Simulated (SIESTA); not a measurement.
Crystal: CuO (Tenorite).

```
CELL_PARAMETERS angstrom
2.34185 -1.71130 0.00000
2.34185 1.71130 0.00000
-0.85003 0.00000 5.05787
ATOMIC_POSITIONS crystal
Cu 0.50000 0.00000 0.50000
Cu 0.00000 0.50000 0.00000
O 0.41840 0.58160 0.75000
O 0.58160 0.41840 0.25000
```

Program: SIESTA 5.4.2. Alike in all runs: task band structure; no spin polarisation; cell as given; k mesh 10 × 10 × 5; smearing fermi-dirac 0.05 eV; grid cutoff 800 Ry.

Q: Order these runs on this cell by their pressure, lowest first.
A. level BLYP; potentials or basis PseudoDojo 0.4 standard (PBE files), DZP (energy shift 0.002 Ry); energy shift 0.002 Ry
B. level PBE; potentials or basis PseudoDojo 0.4 standard (PBE files), DZ (energy shift 0.002 Ry); energy shift 0.002 Ry
C. level PBE; potentials or basis PseudoDojo 0.4 standard (PBE files), SZ (energy shift 0.01 Ry); energy shift 0.01 Ry
D. level PBE; potentials or basis PseudoDojo 0.4 standard (PBE files), DZ (energy shift 0.01 Ry); energy shift 0.01 Ry

A: D (-7.0 GPa), C (0.5 GPa), B (6.9 GPa), A (13.7 GPa).

Caveats: the basis of atomic orbitals isn't converged, which shifts pressures, moduli and gaps; the run has no spin polarisation; the basis has no polarisation orbitals (some runs); semicore shells carry a single zeta, which can move pressures by several GPa and volumes by a few percent (some runs); short orbitals over semicore shells can move pressures by several GPa (some runs); the potentials were made for another functional, which shifts forces and pressure (some runs).

Wall times with 4 atoms in the input: PBE band structure (3 runs), 7.2 to 23 s each; BLYP band structure, 65 s. They ran on one thread of Arm Neoverse V1 or Arm Neoverse V2. The times give a sense of scale, and aren't a controlled comparison. The hosts were shared with other jobs.
